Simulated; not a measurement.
# Which start gave this state of FeHO2?

We look at FeHO2: the coordinates of a database entry, unrelaxed (space group Cmcm), with 8 atoms per cell. Forces or pressure are large there, so the entry is far from the computed equilibrium and may be faulty or of a sample under other conditions, or the chosen U doesn't suit it. Source: COD entry 1011026; it may be a high-temperature, high-pressure or metastable form.

```
CELL_PARAMETERS angstrom
1.53000 -6.25500 0.00000
1.53000 6.25500 0.00000
0.00000 0.00000 3.87000
ATOMIC_POSITIONS crystal
Fe 0.32200 0.67800 0.75000
Fe 0.67800 0.32200 0.25000
O 0.71800 0.28200 0.75000
O 0.28200 0.71800 0.25000
O 0.92500 0.07500 0.75000
O 0.07500 0.92500 0.25000
H 0.00000 0.00000 0.00000
H 0.00000 0.00000 0.50000
```

Site labels below count the atoms in this order, from 1.

All numbers below come from a development build ahead of 0.2.0, DFT, PBE+U, PAW, plane waves, scalar-relativistic.

```json
{"Hubbard term (Dudarev form)": "U − J = 4.1 eV on Fe d, on Löwdin-orthonormalised all-electron atomic orbitals", "Plane-wave cutoff": "420 eV", "k-point mesh": "5×5×4 (Γ-centred)", "Occupations": "Fermi–Dirac smearing, 0.05 eV"}
```

The total moment includes the space between the atomic spheres.

A static U favours moments and orbital order; the result depends on U and need not be the measured state.

Plain SCF: the run stops at the first self-consistent solution. Ends within 0.2 meV/atom and 0.1 μB count as one state.

One run gave this history:

```tsv
iteration	Harris–Foulkes energy + 11268 (eV)	largest residual (eV)	M (μB)	absolute moment (μB)
1	0.9056	1.97e+02	2.37	3.08
2	9.0797	5.92e+01	3.64	3.67
3	12.0361	1.96e+01	4.03	4.49
4	12.6432	5.73e+00	4.28	4.79
5	11.9504	2.33e+01	2.94	3.90
6	12.8965	1.19e+00	4.00	5.10
7	12.5819	7.27e-01	4.00	5.47
9	12.1005	4.03e-01	4.00	5.76
11	11.5595	1.85e-01	4.00	6.06
13	11.5809	7.56e-03	4.00	6.16
14	11.5712	6.14e-03	4.00	6.21
16	11.5594	1.15e-03	4.00	6.27
18	11.5572	6.40e-04	4.00	6.29
20	11.5571	3.63e-05	4.00	6.28
22	11.5570	2.58e-06	4.00	6.28
24	11.5570	1.40e-07	4.00	6.28
26	11.5570	1.29e-08	4.00	6.28
```

It ended ferrimagnetic, site moments Fe1 3.95, Fe2 -0.98, O3 0.26, O4 0.24 μB, total 4.00 μB per cell, a gap of 0.86 eV on the k-mesh.

Q: These set-ups ended in different states. Which one gave the run above?
A. parallel moments scaled by 0.2, plain SCF [Fe1 0.80, Fe2 0.80 μB]
B. opposed moments +-, plain SCF [Fe1 4.00, Fe2 -4.00 μB]
C. spin on, no moments given (the program may seed its own), plain SCF
D. a moment on one site alone, plain SCF [Fe1 4.00 μB]

A: D. The others ended as follows, with energies against this run: “opposed moments +-, plain SCF” antiferromagnetic, -92.4 meV/atom; “parallel moments scaled by 0.2, plain SCF” ferromagnetic with opposed moments on main-group atoms, +82.7 meV/atom; “spin on, no moments given (the program may seed its own), plain SCF” ferromagnetic, -77.0 meV/atom.

Timing: 4 timed runs behind this (inputs of 8 atoms) took 8.2 to 16 s of wall time each, on 2 threads (processor not recorded).
